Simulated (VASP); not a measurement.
SiRu, 2 atoms in the cell. Symmetry: P4/mmm, No. 123, tetragonal system. Conventional cell: a = 2.770 Å, b = 2.770 Å, c = 2.916 Å, α = 90.00°, β = 90.00°, γ = 90.00°. Si (site symmetry 4/mmm) is surrounded by 8 Ru at 2.44 Å and 4 Si at 2.77 Å. Ru (site symmetry 4/mmm) has 8 Si at 2.44 Å and 4 Ru at 2.77 Å as nearest neighbours. The cell comes from a database or a generator and needn't be the stable form of this composition. The cell isn't the ideal one: strain -0.050 along x and y, +0.000 along z, atoms carried along.

```yaml
Program: VASP 6.6.1
Task: single point
Functional: LDA
Potentials_or_basis: VASP PAW LDA potentials, release 64 (Si, Ru_pv)
Cutoff: 520 eV
k_mesh: 16 × 16 × 16
Occupations: gaussian, width 0.15 eV
Spin: no spin polarisation
Dipole_correction: no
Further_INCAR_settings: ALGO = Fast; EDIFF = 1e-06; NBANDS = 16
```

Potentials or basis: VASP PAW LDA potentials, release 64 (Si, Ru_pv).

The run is started by

```console
$ cat potpaw_LDA.64/Si/POTCAR potpaw_LDA.64/Ru_pv/POTCAR > POTCAR
$ mpirun -np 1 vasp_std > vasp.out
```

Hardware: 1 thread of Intel(R) Xeon(R) 6975P-C (Granite Rapids), with other jobs on the host.

Problem. How long does it take, and how much memory?

Solution. Wall time 36 s on 1 thread of Intel(R) Xeon(R) 6975P-C (Granite Rapids), on a shared host, peak memory 0.24 GiB. Counts: scf iterations 13, k points 405.
